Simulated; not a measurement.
MgF2 under changes of volume

One of the cells (10.703 Å³/atom); the others are scaled copies at fixed shape and fractional positions:

```xyz
3
Lattice="3.2449 0.0000 0.0000 0.0000 1.4154 3.4956 0.0000 -1.4154 3.4956" Properties=species:S:1:pos:R:3 pbc="T T T"
Mg    1.6224    0.0000    6.9012
F     1.6224    0.0000    4.8947
F     0.0000    0.0000    3.0605
```

The cell comes from a database or a generator and needn't be the stable form of this composition.

| Property | Result |
| --- | --- |
| Program | unnamed code |
| Functional | PBE |
| Potentials or basis | built-in PAW |
| Cutoff | 420 eV (not typed: the program's choice for these potentials) |
| k mesh | 8 × 10 × 10 |
| Occupations | fermi-dirac, width 0.05 eV |
| Spin | no spin polarisation |

```csv
volume (Å³/atom),energy over the lowest point (meV/atom),pressure (GPa),gap on the mesh (eV),largest force (eV/Å)
10.061,14.07,7.2,6.07,0.188
10.275,6.18,4.6,5.91,0.136
10.489,1.63,2.3,5.77,0.088
10.703,0.00,0.2,5.62,0.044
10.917,1.05,-1.7,5.49,0.026
11.131,4.53,-3.4,5.36,0.056
11.345,?,?,?,?
```

Task: What does the run at 11.345 Å³/atom give?

Result: Energy over the lowest point 10.14 meV/atom; pressure -5.0 GPa; gap on the mesh 5.23 eV; largest force 0.087 eV/Å.

Worked out: A Birch-Murnaghan fit of order 3 (a polynomial in V^(-2/3)) to the other rows has its minimum at 10.72 Å³/atom with B0 = V·E''(V) = 99 GPa and B' = 4.2 at fixed shape and positions, which overstates the stiffness. It gives 10.17 meV/atom at 11.345 Å³/atom, against the run's 10.14, and -dE/dV = -5.0 GPa, against -5.0. A straight line through the other rows of the gap, of slope -7.01 eV per unit of ln V, extrapolates to 5.22 eV, against the run's 5.23.

Energies are extrapolated to zero smearing.

A mesh can miss the band edges.

Cost: 7 timed runs behind this (PBE single point; inputs of 3 atoms) took 3.4 to 5 s of wall time each (median 3.5 s), on 2 threads of Arm Neoverse V1. Launch command: `dft run input.yaml --threads 2 --pin off --max-ram 5120MiB --backend cpu --events-out ev --progress --plain --runs-dir out`. The hosts were shared with other jobs. The program was a development build.
